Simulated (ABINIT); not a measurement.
# TlBr (Pm-3m) in ABINIT: further runs

One crystal, TlBr, is run at these levels: BP86, revPBE+D4; tasks: band structure, equation of state.

Everything below comes from runs of ABINIT 10.8.3 (patched build). Logs are shortened: lines on timing, memory, paths and dates and some standing lists are left out, and cuts for length are marked. The log counts tension as positive stress, the text compression.

## Step 1: The crystal as given

The structure is cubic, space group Pm-3m (No. 221). The conventional cell has a = 3.980 Å, b = 3.980 Å, c = 3.980 Å, α = 90.00°, β = 90.00°, γ = 90.00°. Tl (site symmetry m-3m) has 8 Br at 3.45 Å as nearest neighbours. Br (site symmetry m-3m) is surrounded by 8 Tl at 3.45 Å.

## Step 2: Band structure, BP86

Input file run.abi:

```
# Datasets: ground state, then fixed potential
ndtset 2

# Pseudopotentials
pp_dirpath "./"
pseudos "Tl.GGA_PBE-JTH.xml, Br.GGA_PBE-JTH.xml"

# Structure
acell 7.521109976 7.521109976 7.521109976
rprim
     1.0000000000     0.0000000000     0.0000000000
     0.0000000000     1.0000000000     0.0000000000
     0.0000000000     0.0000000000     1.0000000000
ntypat 2
znucl 81 35
natom 2
typat 1 2
xred
     0.0000000000     0.0000000000     0.0000000000
     0.5000000000     0.5000000000     0.5000000000

# Plane-wave basis
ecut 17.0
pawecutdg 34.0

# Exchange and correlation
ixc -106132

# Bands and occupations
occopt 3
tsmear 0.00183747

# SCF cycle
nstep 100

# Output
iomode 3
prtwf 0
prteig 0
prtebands 0
prtden1 1

# Dataset 1
kptopt1 1
ngkpt1 7 7 7
nshiftk1 1
shiftk1 0.0 0.0 0.0
nband1 14
tolvrs1 1.0e-9

# Dataset 2: bands along G-X-M-G-R-X
iscf2 -2
getden2 1
nband2 18
nbdbuf2 2
tolwfr2 1.0e-12
kptopt2 -5
ndivsm2 8
prteig2 1
prtvol2 -3
kptbounds2
     0.0000000000     0.0000000000     0.0000000000
     0.0000000000     0.5000000000     0.0000000000
     0.5000000000     0.5000000000     0.0000000000
     0.0000000000     0.0000000000     0.0000000000
     0.5000000000     0.5000000000     0.5000000000
     0.0000000000     0.5000000000     0.0000000000
```

Potentials or basis: JTH PAW PBE v2.0.

Started as:

```sh
abinit run.abi > log 2>&1
```

run.abo:

```text
.Version 10.8.3 of ABINIT
 DATASET    1 : space group Pm -3 m (#221); Bravais cP (primitive cubic)
================================================================================
 Values of the parameters that define the memory need for DATASET  1.
     intxc =       0    ionmov =       0      iscf =      17    lmnmax =      18
     lnmax =       6     mgfft =      30  mpssoang =       3    mqgrid =    3001
     natom =       2  nloc_mem =       2    nspden =       1   nspinor =       1
    nsppol =       1      nsym =      48    n1xccc =       1    ntypat =       2
    occopt =       3   xclevel =       2
       mpw =        1439          nfft =       27000          nkpt =          20
 PAW method is used; the additional fine FFT grid is defined by:
   mgfftf=        40    nfftf =     64000
================================================================================
================================================================================

 DATASET    2 : space group Pm -3 m (#221); Bravais cP (primitive cubic)
================================================================================
 Values of the parameters that define the memory need for DATASET  2.
     intxc =       0    ionmov =       0      iscf =      -2    lmnmax =      18
     lnmax =       6     mgfft =      30  mpssoang =       3    mqgrid =    3001
     natom =       2  nloc_mem =       2    nspden =       1   nspinor =       1
    nsppol =       1      nsym =      48    n1xccc =       1    ntypat =       2
    occopt =       3   xclevel =       2
       mpw =        1448          nfft =       27000          nkpt =          53
 PAW method is used; the additional fine FFT grid is defined by:
   mgfftf=        40    nfftf =     64000
================================================================================
================================================================================

--------------------------------------------------------------------------------
------------- Echo of variables that govern the present computation ------------
--------------------------------------------------------------------------------
 -outvars: echo values of preprocessed input variables --------
            acell      7.5211099760E+00  7.5211099760E+00  7.5211099760E+00 Bohr
              amu      2.04383300E+02  7.99040000E+01
             ecut      1.70000000E+01 Hartree
           getden1          0
           getden2          1
             iscf1         17
             iscf2         -2
              ixc     -106132
           jdtset        1    2
           kptopt1          1
           kptopt2         -5
         kptrlatt        7    0    0      0    7    0      0    0    7
          kptrlen1     5.26477698E+01
          kptrlen2     3.00000000E+01
            natom           2
            nband1         14
            nband2         18
           nbdbuf1          0
           nbdbuf2          2
           ndtset           2
[... 654 lines left out ...]
entropy   :   0.00000000E+00
fermie    :   8.56098851E-02
cartesian_stress_tensor: null
pressure_GPa: null
xred      :
- [  0.0000E+00,   0.0000E+00,   0.0000E+00, Tl]
- [  5.0000E-01,   5.0000E-01,   5.0000E-01, Br]
cartesian_forces: null
force_length_stats: {min: null, max: null, mean: null, }
...

 Integrated electronic density in atomic spheres:
 ------------------------------------------------
 Atom  Sphere_radius  Integrated_density
    1        2.41560         10.68175088
    2        2.20919          4.94216988

================================================================================

 ----iterations are completed or convergence reached----

 Mean square residual over all n,k,spin=   57.203E-14; max=  99.774E-14
 reduced coordinates (array xred) for    2 atoms
       0.000000000000      0.000000000000      0.000000000000
       0.500000000000      0.500000000000      0.500000000000

 cartesian coordinates (angstrom) at end:
    1      0.00000000000000     0.00000000000000     0.00000000000000
    2      1.98999999864717     1.98999999864717     1.98999999864717
 length scales=  7.521109976000  7.521109976000  7.521109976000 bohr
              =  3.979999997294  3.979999997294  3.979999997294 angstroms
 Eigenvalues (hartree) for nkpt=  53  k points:
 kpt#   1, nband= 18, wtk=  1.00000, kpt=  0.0000  0.0000  0.0000 (reduced coord)
  -0.45569   -0.32142   -0.32142   -0.31501   -0.31501   -0.31501   -0.12373    0.00201
   0.00201    0.00201    0.30991    0.30991    0.31261    0.31261    0.31261    0.45986
   0.54654    0.54654
 kpt#   2, nband= 18, wtk=  1.00000, kpt=  0.0000  0.0625  0.0000 (reduced coord)
  -0.45538   -0.32142   -0.32126   -0.31512   -0.31512   -0.31501   -0.12497    0.00265
   0.00265    0.00272    0.28876    0.31054    0.31054    0.31080    0.32925    0.46926
   0.54286    0.54373
 kpt#   3, nband= 18, wtk=  1.00000, kpt=  0.0000  0.1250  0.0000 (reduced coord)
  -0.45450   -0.32139   -0.32076   -0.31536   -0.31536   -0.31500   -0.12849    0.00447
   0.00447    0.00499    0.26058    0.30467    0.30467    0.31347    0.34852    0.49194
   0.53717    0.53718
 kpt#   4, nband= 18, wtk=  1.00000, kpt=  0.0000  0.1875  0.0000 (reduced coord)
  -0.45314   -0.32133   -0.32000   -0.31576   -0.31576   -0.31499   -0.13372    0.00728
   0.00728    0.00916    0.22962    0.29593    0.29593    0.31782    0.37295    0.51873
   0.52456    0.53511
 kpt#   5, nband= 18, wtk=  1.00000, kpt=  0.0000  0.2500  0.0000 (reduced coord)
[... 181 lines left out ...]
   0.01185    0.02665    0.15646    0.22267    0.28340    0.37169    0.45480    0.47747
   0.49205    0.58036
 kpt#  51, nband= 18, wtk=  1.00000, kpt=  0.0909  0.5000  0.0909 (reduced coord)
  -0.44639   -0.32049   -0.31750   -0.31677   -0.31650   -0.31515   -0.15004    0.00596
   0.01641    0.03764    0.13842    0.24050    0.27296    0.35796    0.46343    0.49136
   0.50722    0.57762
 kpt#  52, nband= 18, wtk=  1.00000, kpt=  0.0455  0.5000  0.0455 (reduced coord)
  -0.44689   -0.32093   -0.31734   -0.31715   -0.31677   -0.31494   -0.15394    0.01615
   0.01944    0.04562    0.12356    0.25413    0.26326    0.34930    0.44329    0.53003
   0.53071    0.57588
 kpt#  53, nband= 18, wtk=  1.00000, kpt=  0.0000  0.5000  0.0000 (reduced coord)
  -0.44705   -0.32107   -0.31729   -0.31729   -0.31686   -0.31487   -0.15524    0.02051
   0.02051    0.04858    0.11753    0.25943    0.25943    0.34634    0.43583    0.53702
   0.55103    0.58811

== END DATASET(S) ==============================================================
================================================================================

 -outvars: echo values of variables after computation  --------
            acell      7.5211099760E+00  7.5211099760E+00  7.5211099760E+00 Bohr
           etotal1    -6.4980042110E+01
            fcart1    -0.0000000000E+00 -0.0000000000E+00 -0.0000000000E+00
                      -0.0000000000E+00 -0.0000000000E+00 -0.0000000000E+00
           strten1    -1.4754519654E-06 -1.4754519654E-06 -1.4754519654E-06
                       0.0000000000E+00  0.0000000000E+00  0.0000000000E+00
           xangst      0.0000000000E+00  0.0000000000E+00  0.0000000000E+00
                       1.9899999986E+00  1.9899999986E+00  1.9899999986E+00
             xred      0.0000000000E+00  0.0000000000E+00  0.0000000000E+00
                       5.0000000000E-01  5.0000000000E-01  5.0000000000E-01
 Calculation completed.
```

Wall time 49 s (1 thread of Arm Neoverse V1, shared host); peak memory 0.13 GiB.

Results:

```
Free energy                                           : -1768.1970 eV
Band gap on the k mesh                                : 2.31 eV, direct
Valence electrons inside the program's atomic spheres : Tl 10.68; Br 4.94
```

Levels at the corners of the path, in eV from the valence-band top:
| point | band 7 | band 8 | band 9 | band 10 | band 11 | band 12 | band 13 | band 14 |
| --- | --- | --- | --- | --- | --- | --- | --- | --- |
| Γ | -4.69 | -1.27 | -1.27 | -1.27 | 7.11 | 7.11 | 7.18 | 7.18 |
| X | -5.55 | -0.76 | -0.76 | 0.00 | 1.88 | 5.74 | 5.74 | 8.10 |
| M | -3.80 | -2.89 | -2.89 | -0.68 | 4.88 | 4.88 | 7.32 | 7.77 |
| Γ | -4.69 | -1.27 | -1.27 | -1.27 | 7.11 | 7.11 | 7.18 | 7.18 |
| R | -2.83 | -1.87 | -1.87 | -1.87 | 2.16 | 2.16 | 2.16 | 12.90 |
| X | -5.55 | -0.76 | -0.76 | 0.00 | 1.88 | 5.74 | 5.74 | 8.10 |

Caveat: the cutoff is too short for stress, so the log's stress isn't used; the PAW data sets were made with another functional, which shifts forces and pressure a little; spin-orbit coupling is left out, which as a rule narrows the gap of such compounds by several tenths of an eV; an odd mesh through Γ misses points on the zone boundary, where band edges often lie.

(Part 1 of 2 ends here.)
